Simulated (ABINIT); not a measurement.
# ZnSe (Stilleite) (F-43m) in ABINIT: notebook

One crystal, ZnSe (Stilleite), is run at these levels: LDA, PBEsol; tasks: single point, relaxation of cell and atoms.

Everything below comes from runs of ABINIT 10.8.3 (patched build). Logs are shortened: lines on timing, memory, paths and dates and some standing lists are left out, and cuts for length are marked. The log counts tension as positive stress, the text compression.

**The experiment to reproduce.**

From “Alloy Disordering Effects on the Thermal Conductivity and Energy Gap Temperature Dependence of Cd1−xZnxSe Ternary Crystals Grown by the Bridgman Method”, 2023, pmc:10253836, for a bulk crystal of ZnSe at 300 K: band gap 2.695 ± 0.003 eV (an exciton energy, a little under the gap).

The results are compared with them further down.

**1. The structure**

It takes space group F-43m (No. 216, cubic). Conventional cell: a = 5.668 Å, b = 5.668 Å, c = 5.668 Å, α = 90.00°, β = 90.00°, γ = 90.00°. Around Se (site symmetry -43m) lie 4 Zn at 2.45 Å. Around Zn (site symmetry -43m) lie 4 Se at 2.45 Å.

**2. Single point, LDA**

Contents of run.abi:

```
# Pseudopotentials
pp_dirpath "./"
pseudos "Se.upf, Zn.upf"

# Structure
acell 3*1.0
rprim
     0.0000000000     5.3551058920     5.3551058920
     5.3551058920     0.0000000000     5.3551058920
     5.3551058920     5.3551058920     0.0000000000
ntypat 2
znucl 34 30
natom 2
typat 1 2
xred
     0.7500000000     0.7500000000     0.7500000000
     0.0000000000     0.0000000000     0.0000000000

# Plane-wave basis
ecut 39.0

# k points
kptopt 1
ngkpt 6 6 6
nshiftk 1
shiftk 0.0 0.0 0.0

# Exchange and correlation
ixc 7

# Bands and occupations
nband 22
occopt 3
tsmear 0.05 eV

# SCF cycle
nstep 100
tolvrs 1.0e-10

# Output
iomode 3
prtwf 0
prtden 0
prteig 0
prtebands 0
enunit 2
```

Potentials or basis: PseudoDojo NC SR LDA v0.4.1 standard.

Started as:

```
$ abinit run.abi > log 2>&1
```

run.abo:

```text
.Version 10.8.3 of ABINIT
 Symmetries : space group F-4 3 m (#216); Bravais cF (face-center cubic)
================================================================================
 Values of the parameters that define the memory need of the present run
     intxc =       0    ionmov =       0      iscf =       7    lmnmax =       6
     lnmax =       6     mgfft =      45  mpssoang =       3    mqgrid =    3001
     natom =       2  nloc_mem =       1    nspden =       1   nspinor =       1
    nsppol =       1      nsym =      24    n1xccc =    2501    ntypat =       2
    occopt =       3   xclevel =       1
       mpw =        3593          nfft =       91125          nkpt =          16
================================================================================
================================================================================

--------------------------------------------------------------------------------
------------- Echo of variables that govern the present computation ------------
--------------------------------------------------------------------------------
 -outvars: echo values of preprocessed input variables --------
            acell      1.0000000000E+00  1.0000000000E+00  1.0000000000E+00 Bohr
              amu      7.89600000E+01  6.53900000E+01
             ecut      3.90000000E+01 Hartree
           enunit           2
              ixc           7
         kptrlatt        6    0    0      0    6    0      0    0    6
          kptrlen      4.54395803E+01
            natom           2
            nband          22
            ngfft          45      45      45
             nkpt          16
            nstep         100
             nsym          24
           ntypat           2
           occopt           3
           prtden           0
        prtebands           0
           prteig           0
            prtwf           0
            rprim      0.0000000000E+00  5.3551058920E+00  5.3551058920E+00
                       5.3551058920E+00  0.0000000000E+00  5.3551058920E+00
                       5.3551058920E+00  5.3551058920E+00  0.0000000000E+00
          spgroup         216
           tolvrs      1.00000000E-10
           tsmear      1.83746611E-03 Hartree
            typat      1  2
           xangst      4.2506999971E+00  4.2506999971E+00  4.2506999971E+00
                       0.0000000000E+00  0.0000000000E+00  0.0000000000E+00
            xcart      8.0326588380E+00  8.0326588380E+00  8.0326588380E+00
                       0.0000000000E+00  0.0000000000E+00  0.0000000000E+00
             xred      7.5000000000E-01  7.5000000000E-01  7.5000000000E-01
                       0.0000000000E+00  0.0000000000E+00  0.0000000000E+00
            znucl       34.00000   30.00000

================================================================================

 chkinp: Checking input parameters for consistency.

================================================================================
== DATASET  1 ==================================================================

--- !DatasetInfo
iteration_state: {dtset: 1, }
dimensions: {natom: 2, nkpt: 16, mband: 22, nsppol: 1, nspinor: 1, nspden: 1, mpw: 3593, }
cutoff_energies: {ecut:  39.0, pawecutdg:  -1.0, }
electrons: {nelect:   3.60000000E+01, charge:   0.00000000E+00, occopt:   3.00000000E+00, tsmear:   1.83746611E-03, }
meta: {optdriver: 0, ionmov: 0, optcell: 0, iscf: 7, paral_kgb: 0, }
...

 Exchange-correlation functional for the present dataset will be:
  LDA: Perdew-Wang 92 LSD fit to Ceperley-Alder data - ixc=7
  J.P.Perdew and Y.Wang, PRB 45, 13244 (1992)

 Real(R)+Recip(G) space primitive vectors, cartesian coordinates (Bohr,Bohr^-1):
 R(1)=  0.0000000  5.3551059  5.3551059  G(1)= -0.0933688  0.0933688  0.0933688
 R(2)=  5.3551059  0.0000000  5.3551059  G(2)=  0.0933688 -0.0933688  0.0933688
 R(3)=  5.3551059  5.3551059  0.0000000  G(3)=  0.0933688  0.0933688 -0.0933688
 Unit cell volume ucvol=  3.0713845E+02 bohr^3
 Angles (23,13,12)=  6.00000000E+01  6.00000000E+01  6.00000000E+01 degrees

 getcut: wavevector=  0.0000  0.0000  0.0000  ngfft=  45  45  45
         ecut(hartree)=     39.000   => boxcut(ratio)=   2.06668

--- Pseudopotential description ------------------------------------------------
- pspini: atom type   1  psp file is ./Se.upf
12 -1012 2 -1 1198                            pspcod,pspxc,lmax,lloc,mmax
     nproj     2     2     2

- pspini: atom type   2  psp file is ./Zn.upf
12 -1012 2 -1 1296                            pspcod,pspxc,lmax,lloc,mmax
     nproj     2     2     2

   1.98386612E+03                                ecore*ucvol(ha*bohr**3)
--------------------------------------------------------------------------------

================================================================================

--- !BeginCycle
iteration_state: {dtset: 1, }
solver: {iscf: 7, nstep: 100, nline: 4, wfoptalg: 0, }
tolerances: {tolvrs: 1.00E-10, }
[... 37 lines left out ...]
etotal    :  -3.30151037E+02
entropy   :   0.00000000E+00
fermie    :   1.37052045E-01
cartesian_stress_tensor: # hartree/bohr^3
- [  1.31789597E-04,   0.00000000E+00,   0.00000000E+00, ]
- [  0.00000000E+00,   1.31789597E-04,   0.00000000E+00, ]
- [  0.00000000E+00,   0.00000000E+00,   1.31789597E-04, ]
pressure_GPa:  -3.8774E+00
xred      :
- [  7.5000E-01,   7.5000E-01,   7.5000E-01, Se]
- [  0.0000E+00,   0.0000E+00,   0.0000E+00, Zn]
cartesian_forces: # hartree/bohr
- [ -2.35696077E-30,   3.92826794E-30,   7.85653589E-31, ]
- [  2.35696077E-30,  -3.92826794E-30,  -7.85653589E-31, ]
force_length_stats: {min:   4.64798931E-30, max:   4.64798931E-30, mean:   4.64798931E-30, }
...

 Integrated electronic density in atomic spheres:
 ------------------------------------------------
 Atom  Sphere_radius  Integrated_density
    1        2.00000         13.25904617
    2        2.00000         18.13622156
================================================================================

 ----iterations are completed or convergence reached----

 Mean square residual over all n,k,spin=   20.109E-10; max=  36.495E-08
 reduced coordinates (array xred) for    2 atoms
       0.750000000000      0.750000000000      0.750000000000
       0.000000000000      0.000000000000      0.000000000000
 rms dE/dt=  2.2787E-29; max dE/dt=  1.6829E-29; dE/dt below (all hartree)
    1      -0.000000000000      0.000000000000     -0.000000000000
    2       0.000000000000      0.000000000000      0.000000000000

 cartesian coordinates (angstrom) at end:
    1      4.25069999714445     4.25069999714445     4.25069999714445
    2      0.00000000000000     0.00000000000000     0.00000000000000

 cartesian forces (hartree/bohr) at end:
    1     -0.00000000000000     0.00000000000000     0.00000000000000
    2      0.00000000000000    -0.00000000000000    -0.00000000000000
 frms,max,avg= 2.6835179E-30 3.9282679E-30   0.000E+00  0.000E+00  0.000E+00 h/b

 cartesian forces (eV/Angstrom) at end:
    1     -0.00000000000000     0.00000000000000     0.00000000000000
    2      0.00000000000000    -0.00000000000000    -0.00000000000000
 frms,max,avg= 1.3799204E-28 2.0199966E-28   0.000E+00  0.000E+00  0.000E+00 e/A
 length scales=  1.000000000000  1.000000000000  1.000000000000 bohr
              =  0.529177210544  0.529177210544  0.529177210544 angstroms
 Fermi (or HOMO) energy (hartree) =   0.13705   Average Vxc (hartree)=  -0.37952
 Eigenvalues (hartree) for nkpt=  16  k points:
 kpt#   1, nband= 22, wtk=  0.00463, kpt=  0.0000  0.0000  0.0000 (reduced coord)
  -4.45743   -2.78967   -2.78967   -2.78967   -1.61241   -1.61241   -1.61241   -1.61222
  -1.61222   -0.37238   -0.12735   -0.12735   -0.12735   -0.11410   -0.11410    0.11713
   0.11713    0.11713    0.15489    0.32728    0.32728    0.32728
      occupation numbers for kpt#   1
   2.00000    2.00000    2.00000    2.00000    2.00000    2.00000    2.00000    2.00000
   2.00000    2.00000    2.00000    2.00000    2.00000    2.00000    2.00000    1.99996
   1.99996    1.99996    0.00012    0.00000    0.00000    0.00000
 prteigrs : prtvol=0 or 1, do not print more k-points.

 Fermi (or HOMO) energy (eV) =   3.72938   Average Vxc (eV)= -10.32719
 Eigenvalues (   eV  ) for nkpt=  16  k points:
 kpt#   1, nband= 22, wtk=  0.00463, kpt=  0.0000  0.0000  0.0000 (reduced coord)
-121.29290  -75.91069  -75.91069  -75.91069  -43.87602  -43.87602  -43.87602  -43.87073
 -43.87073  -10.13286   -3.46540   -3.46540   -3.46540   -3.10482   -3.10482    3.18724
   3.18724    3.18724    4.21489    8.90569    8.90569    8.90569
 prteigrs : prtvol=0 or 1, do not print more k-points.

--- !EnergyTerms
iteration_state     : {dtset: 1, }
comment             : Components of total free energy in Hartree
kinetic             :  1.70473217702882E+02
hartree             :  1.24781618135334E+02
xc                  : -4.60039277450182E+01
Ewald energy        : -1.64371564841345E+02
psp_core            :  6.45919174651042E+00
local_psp           : -3.22524739081257E+02
non_local_psp       : -9.89648332502294E+01
internal            : -3.30151037333123E+02
'-kT*entropy'       : -2.34526661750126E-08
total_energy        : -3.30151037356576E+02
total_energy_eV     : -8.98386739702108E+03
band_energy         : -4.35004120788755E+01
...

 Cartesian components of stress tensor (hartree/bohr^3)
  sigma(1 1)=  1.31789597E-04  sigma(3 2)=  0.00000000E+00
  sigma(2 2)=  1.31789597E-04  sigma(3 1)=  0.00000000E+00
  sigma(3 3)=  1.31789597E-04  sigma(2 1)=  0.00000000E+00

-Cartesian components of stress tensor (GPa)         [Pressure= -3.8774E+00 GPa]
- sigma(1 1)=  3.87738381E+00  sigma(3 2)=  0.00000000E+00
- sigma(2 2)=  3.87738381E+00  sigma(3 1)=  0.00000000E+00
- sigma(3 3)=  3.87738381E+00  sigma(2 1)=  0.00000000E+00

== END DATASET(S) ==============================================================
================================================================================

 -outvars: echo values of variables after computation  --------
            acell      1.0000000000E+00  1.0000000000E+00  1.0000000000E+00 Bohr
           etotal     -3.3015103736E+02
            fcart     -2.3569607657E-30  3.9282679428E-30  7.8565358856E-31
                       2.3569607657E-30 -3.9282679428E-30 -7.8565358856E-31
            rprim      0.0000000000E+00  5.3551058920E+00  5.3551058920E+00
                       5.3551058920E+00  0.0000000000E+00  5.3551058920E+00
                       5.3551058920E+00  5.3551058920E+00  0.0000000000E+00
           strten      1.3178959691E-04  1.3178959691E-04  1.3178959691E-04
                       0.0000000000E+00  0.0000000000E+00  0.0000000000E+00
           xangst      4.2506999971E+00  4.2506999971E+00  4.2506999971E+00
                       0.0000000000E+00  0.0000000000E+00  0.0000000000E+00
             xred      7.5000000000E-01  7.5000000000E-01  7.5000000000E-01
                       0.0000000000E+00  0.0000000000E+00  0.0000000000E+00
 Calculation completed.
```

Run time: 40 s. Hardware: 1 thread of Intel Xeon 6975P-C (Granite Rapids), shared host; peak memory 0.09 GiB.

Results:

- Free energy: -8983.8674 eV
- Pressure: -3.9 GPa
- Band gap on the k mesh: 1.03 eV, direct
- Valence electrons inside the program's atomic spheres: Se 13.26; Zn 18.14

Levels at points of the mesh, in eV from the valence-band top:
| k point | band 14 | band 15 | band 16 | band 17 | band 18 | band 19 | band 20 | band 21 | band 22 |
| --- | --- | --- | --- | --- | --- | --- | --- | --- | --- |
| (0.00, 0.00, 0.00) | -6.29 | -6.29 | 0.00 | 0.00 | 0.00 | 1.03 | 5.72 | 5.72 | 5.72 |
| (0.50, 0.00, 0.00) | -6.27 | -6.13 | -5.29 | -0.87 | -0.87 | 2.35 | 6.30 | 6.30 | 8.35 |
| (0.50, 0.50, 0.00) | -6.24 | -6.11 | -4.83 | -2.20 | -2.20 | 2.82 | 3.33 | 10.49 | 11.08 |

**3. Relaxation of cell and atoms, PBEsol**

Contents of run.abi:

```
pp_dirpath "./"
pseudos "Se.upf, Zn.upf"

acell 7.5732633804 7.5732633804 7.5732633804
rprim
     0.0000000000     0.7071067812     0.7071067812
     0.7071067812     0.0000000000     0.7071067812
     0.7071067812     0.7071067812     0.0000000000
ntypat 2
znucl 34 30
natom 2
typat 1 2
chkprim 0
chksymtnons 0
tolsym 1.0e-6
xred
            3/4            3/4            3/4
            0.0            0.0            0.0

ecut 43.0
ecutsm 0.5

kptopt 1
ngkpt 6 6 6
nshiftk 1
shiftk 0.0 0.0 0.0

ixc -116133

nband 22
occopt 3
tsmear 0.05 eV

nstep 80
tolvrs 1.0e-12

iomode 3
prteig 0
prtebands 0
prtwf 0
prtden 0

ionmov 2
optcell 2
ntime 50
tolmxf 2.0e-5
dilatmx 1.08
```

Potentials or basis: PseudoDojo NC SR PBEsol v0.4.1 standard.

Started as:

```
$ mpirun --bind-to none -np 4 abinit run.abi > log 2>&1
```

Wall time 77 s (4 MPI ranks of Arm Neoverse V2, shared host); peak memory 0.4 GiB.

The run converged. Its results:

| Property | Result |
| --- | --- |
| Free energy | -8981.8047 eV |
| Relaxed volume | 22.34 Å³/atom |
| Relaxed cell | a = 3.983 Å, b = 3.983 Å, c = 3.983 Å, α = 60.00°, β = 60.00°, γ = 60.00° |
| Space group after relaxing (to 0.05 Å) | F-43m (No. 216) |
| Energy gained by relaxing | 1.5 meV/atom |
| Ionic steps | 4 |
| Pressure after relaxing | 0.0 GPa |
| Band gap on the k mesh | 1.24 eV, direct |

Step by step:
```csv
step,energy change (eV),largest force (eV/Å),pressure (GPa),volume (Å³)
1,0.0000,0.0000,-1.15,45.51
2,-0.0010,0.0000,-0.93,45.35
3,-0.0030,0.0000,0.03,44.67
4,-0.0030,0.0000,0.00,44.69
```

Final structure:
```
Se Zn
1.0
     0.00000    2.81655    2.81655
     2.81655    0.00000    2.81655
     2.81655    2.81655    0.00000
Se Zn
1 1
Direct
  0.75000 0.75000 0.75000
  0.00000 0.00000 0.00000
```

A k mesh can miss the band edges. Expect the measured gap to be larger: semilocal functionals such as PBEsol lack the derivative discontinuity.

**4. Single point, PBEsol (cell relaxed)**

Contents of run.abi:

```
pp_dirpath "./"
pseudos "Se.upf, Zn.upf"

acell 7.5271739607 7.5271739607 7.5271739607
rprim
     0.0000000000     0.7071067812     0.7071067812
     0.7071067812     0.0000000000     0.7071067812
     0.7071067812     0.7071067812     0.0000000000
ntypat 2
znucl 34 30
natom 2
typat 1 2
xred
     0.7500000000     0.7500000000     0.7500000000
     0.0000000000     0.0000000000     0.0000000000
chkprim 0
chksymtnons 0
tolsym 1.0e-6

ecut 43.0

kptopt 1
ngkpt 6 6 6
nshiftk 1
shiftk 0.0 0.0 0.0

ixc -116133

nband 22
occopt 3
tsmear 0.00183747

nstep 100
tolvrs 1.0e-10

iomode 3
prtwf 0
prteig 0
prtebands 0
prtden 1
prtvha 1
prtvclmb 1
prtpot 1
prtelf 1
```

Started as:

```
$ mpirun --bind-to none -np 4 abinit run.abi > log 2>&1
```

It took 21 s on 4 MPI ranks of Arm Neoverse V2, shared host; peak memory 0.36 GiB.

Results (log left out):

```yaml
Free_energy: -8981.8047 eV
Pressure: 0.0 GPa
Band_gap_on_the_k_mesh: 1.24 eV, direct
Valence_electrons_inside_the_program's_atomic_spheres: Se 13.26; Zn 18.12
```

Levels at points of the mesh, in eV from the valence-band top:
```
           k point  band 14  band 15  band 16  band 17  band 18  band 19  band 20  band 21  band 22
(0.00, 0.00, 0.00)    -6.23    -6.23     0.00     0.00     0.00     1.24     5.74     5.74     5.74
(0.50, 0.00, 0.00)    -6.21    -6.07    -5.39    -0.90    -0.90     2.48     6.32     6.32     8.45
(0.50, 0.50, 0.00)    -6.18    -6.05    -4.86    -2.27    -2.27     2.81     3.38    10.73    11.30
```

**5. Relaxation of cell and atoms, LDA**

Contents of run.abi:

```
# Pseudopotentials
pp_dirpath "./"
pseudos "Se.hgh, Zn.hgh"

# Structure
acell 3*1.0
rprim
     0.0000000000     5.3551058920     5.3551058920
     5.3551058920     0.0000000000     5.3551058920
     5.3551058920     5.3551058920     0.0000000000
ntypat 2
znucl 34 30
natom 2
typat 1 2
chkprim 0
chksymtnons 0
tolsym 1.0e-6
xred
            3/4            3/4            3/4
            0.0            0.0            0.0

# Plane-wave basis
ecut 20.0
ecutsm 0.5

# k points
kptopt 1
ngkpt 6 6 6
nshiftk 1
shiftk 0.0 0.0 0.0

# Exchange and correlation
ixc 7

# Bands and occupations
nband 8
occopt 3
tsmear 0.05 eV

# SCF cycle
nstep 80
tolvrs 1.0e-12

# Output
iomode 3
prteig 0
prtebands 0
prtwf 0
prtden 0

# Relaxation
ionmov 2
optcell 2
ntime 50
tolmxf 2.0e-5
dilatmx 1.08
```

Potentials or basis: HGH LDA.

Started as:

```
$ abinit run.abi > log 2>&1
```

Run time: 26 s. Hardware: 1 thread of Intel Xeon Platinum 8488C (Sapphire Rapids), shared host; peak memory 0.07 GiB.

Results (log left out):

```yaml
Free_energy: -291.0658 eV
Band_gap_on_the_k_mesh: 2.72 eV, indirect (least direct gap 3.00 eV)
```

Caveat: the volume moved by over 15 %; the cutoff is too short for stress, so the log's stress isn't used; HGH potentials are hard and often keep d shells in the core, so these values are rough.

**6. Single point, LDA (cell relaxed)**

Contents of run.abi:

```
# Pseudopotentials
pp_dirpath "./"
pseudos "Se.hgh, Zn.hgh"

# Structure
acell 3*1.0 Angstrom
rprim
     0.0000000000     2.6385792600     2.6385792600
     2.6385792600     0.0000000000     2.6385792600
     2.6385792600     2.6385792600     0.0000000000
ntypat 2
znucl 34 30
natom 2
typat 1 2
xcart
     7.4792882393     7.4792882393     7.4792882393
     0.0000000000     0.0000000000     0.0000000000
chkprim 0
chksymtnons 0
tolsym 1.0e-6

# Plane-wave basis
ecut 20.0

# k points
kptopt 1
ngkpt 6 6 6
nshiftk 1
shiftk 0.0 0.0 0.0

# Exchange and correlation
ixc 7

# Bands and occupations
nband 8
occopt 3
tsmear 0.00183747

# SCF cycle
nstep 100
tolvrs 1.0e-10

# Output
iomode 3
prtwf 0
prteig 0
prtebands 0
enunit 2
prtvol 2
prtden 1
prtvha 1
prtvclmb 1
prtpot 1
prtelf 1
```

Potentials or basis: HGH LDA.

Started as:

```
$ abinit run.abi > log 2>&1
```

It took 2.8 s on 1 thread of Intel Xeon Platinum 8488C (Sapphire Rapids), shared host; peak memory 0.07 GiB.

Results (log left out):

| Item | Value |
| --- | --- |
| Free energy | -291.0711 eV |
| Band gap on the k mesh | 2.72 eV, indirect (least direct gap 3.00 eV) |
| Valence electrons inside the program's atomic spheres | Se 3.33; Zn 0.78 |

Levels at points of the mesh, in eV from the valence-band top:
```csv
k point,band 2,band 3,band 4,band 5,band 6,band 7
"(0.00, 0.00, 0.00)",0.00,0.00,0.00,3.00,6.43,6.43
"(0.50, 0.00, 0.00)",-6.21,-0.97,-0.97,3.51,6.80,6.80
"(0.50, 0.50, 0.00)",-5.79,-2.57,-2.57,2.72,3.72,13.39
```

Caveat: the cutoff is too short for stress, so the log's stress isn't used; HGH potentials are hard and often keep d shells in the core, so these values are rough. A k mesh can miss the band edges.

**7. The runs side by side**

```tsv
task	level	potentials or basis	cell	cutoff (eV)	cell freedom (optcell)	optimiser (ionmov)	cutoff smearing ecutsm (Ha)	force stop (Ha/bohr)	gap on the mesh (eV)	pressure (GPa)
single point	LDA	PseudoDojo NC SR LDA v0.4.1 standard	as given	1061	-	-	-	-	1.03	-3.9
relaxation of cell and atoms	PBEsol	PseudoDojo NC SR PBEsol v0.4.1 standard	relaxed	1170	2	2	0.5	2e-05	1.24	0.0
single point	PBEsol	PseudoDojo NC SR PBEsol v0.4.1 standard	cell relaxed	1170	-	-	-	-	1.24	0.0
```

Alike in all rows: no spin polarisation; k mesh 6 × 6 × 6; smearing fermi-dirac 0.05 eV.

Absolute energies hang on the potentials; compare differences alone.

**8. How close it comes**

Step 2. Measured gap of ZnSe: 2.695 eV (an exciton energy, a little under the gap; 300 K; “Alloy Disordering Effects on the Thermal Conductivity and Energy Gap Temperature Dependence of Cd1−xZnxSe Ternary Crystals Grown by the Bridgman Method”, 2023, pmc:10253836). This calculation gives 1.03 eV (-1.67 eV). So large a miss can be the level of theory's own, or it may mean another phase, state or a wrong row. Spin-orbit coupling on Se is left out. The value is that of LDA, without temperature or zero-point motion. Semilocal functionals fall short of measured gaps as a rule.
